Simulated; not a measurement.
How far is PAW off for Cu₂Se?

```yaml
crystal:
  lattice:
    - [0.00000, 2.92000, 2.92000]
    - [2.92000, 0.00000, 2.92000]
    - [2.92000, 2.92000, 0.00000]
  atoms:
    - { symbol: Cu, position: [0.75000, 0.75000, 0.75000] }
    - { symbol: Cu, position: [0.50000, 0.50000, 0.50000] }
    - { symbol: Se, position: [0.00000, 0.00000, 0.00000] }
```

Atom numbers follow the list: Cu1, Cu2, Se3.

The cell is COD entry 9008064, as deposited and not checked against the literature; nothing was relaxed. It is an old determination, and later ones may differ.

Methods: DFT, PBE, PAW with the program's default frozen-core files, scalar-relativistic; DFT, PBE, all-electron PAW with datasets made for the crystal, scalar-relativistic; DFT, PBE, all-electron LAPW, scalar-relativistic.

For PAW: a Γ-centred 12×12×12 k mesh, Fermi–Dirac smearing of 0.05 eV, cutoff 420 eV, no spin polarisation. The crystal-made all-electron datasets (AE datasets) take a cutoff of 300 eV at this cell. LAPW targets a basis error of 1 meV/atom. The runs share mesh, smearing and spin set-up. Plane-wave (PAW) pressures include the program's estimate of the Pulay term.

Stress and pressure are positive in compression.

Levels count from the Fermi level.

| quantity | PAW | AE datasets | LAPW |
| --- | --- | --- | --- |
| pressure (GPa) | -1.58 | -1.58 | -1.58 |
| highest filled level at U (eV) | -1.331 | -1.330 | -1.330 |
| lowest empty level at U (eV) | 1.076 | 1.076 | 1.076 |
| highest filled level at K (eV) | -1.331 | -1.330 | -1.330 |
| lowest empty level at K (eV) | 1.076 | 1.076 | 1.076 |
| highest filled level at W (eV) | -1.527 | -1.526 | -1.526 |
| lowest empty level at W (eV) | 2.587 | 2.587 | 2.587 |

PAW's pressure differs from the LAPW value by about 0.01 GPa or less. Datasets made for the crystal and LAPW share parts of one code, so their agreement isn't an independent check.

Cost: 3 timed runs behind this (inputs of 3 atoms) needed 27 to 72 s of wall time each, on one thread (processor not recorded). The program was a development build.
